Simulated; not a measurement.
# TlCoF3 under changes of volume

One of the cells (14.821 Å³/atom); the others are scaled copies at fixed shape and fractional positions:

```
CELL_PARAMETERS angstrom
4.20032 0.00000 0.00000
0.00000 4.20032 0.00000
0.00000 0.00000 4.20032
ATOMIC_POSITIONS crystal
Tl 0.00000 0.00000 0.00000
Co 0.50000 0.50000 0.50000
F 0.50000 0.50000 0.00000
F 0.50000 0.00000 0.50000
F 0.00000 0.50000 0.50000
```

The cell comes from a database or a generator and needn't be the stable form of this composition.

```yaml
Program: an electronic-structure code
Functional: PBE
Potentials_or_basis: built-in PAW
Cutoff: "420 eV (not typed: the program's choice for these potentials)"
k_mesh: 6 × 6 × 6
Occupations: fermi-dirac, width 0.05 eV
Spin: collinear spin, ferromagnetic start
Starting_moments: "[0.0, 2.0, 0.0, 0.0, 0.0] μB"
```

| volume (Å³/atom) | energy over the lowest point (meV/atom) | pressure (GPa) |
| --- | --- | --- |
| 13.932 | 13.68 | 5.1 |
| 14.228 | 5.93 | 3.2 |
| 14.525 | 1.45 | 1.5 |
| 14.821 | 0.00 | 0.0 |
| 15.117 | ? | ? |
| 15.414 | 4.69 | -2.5 |
| 15.710 | 10.36 | -3.6 |

**Question.** What does the run at 15.117 Å³/atom give?

**Answer.** Energy over the lowest point 1.17 meV/atom; pressure -1.3 GPa.

Worked out: A Birch-Murnaghan fit of order 3 (a polynomial in V^(-2/3)) to the other rows has its minimum at 14.83 Å³/atom with B0 = V·E''(V) = 71 GPa and B' = 4.6. It gives 1.15 meV/atom at 15.117 Å³/atom, against the run's 1.17, and -dE/dV = -1.3 GPa, against -1.3.

Energies are extrapolated to zero smearing.

Caveats: a cell with one magnetic atom can't hold antiferromagnetic order, which such compounds often take.

Run times: 7 timed runs behind this (PBE single point; inputs of 5 atoms) took 40 to 51 s of wall time each (median 44 s), on 2 threads of Intel Xeon at 2.5 GHz (Skylake/Cascade Lake). Launch command: `dft run input.yaml --threads 2 --pin off --max-ram 5120MiB --backend cpu --events-out ev --progress --plain --runs-dir out`. The hosts were shared, so the times are rough. The program was a development build.
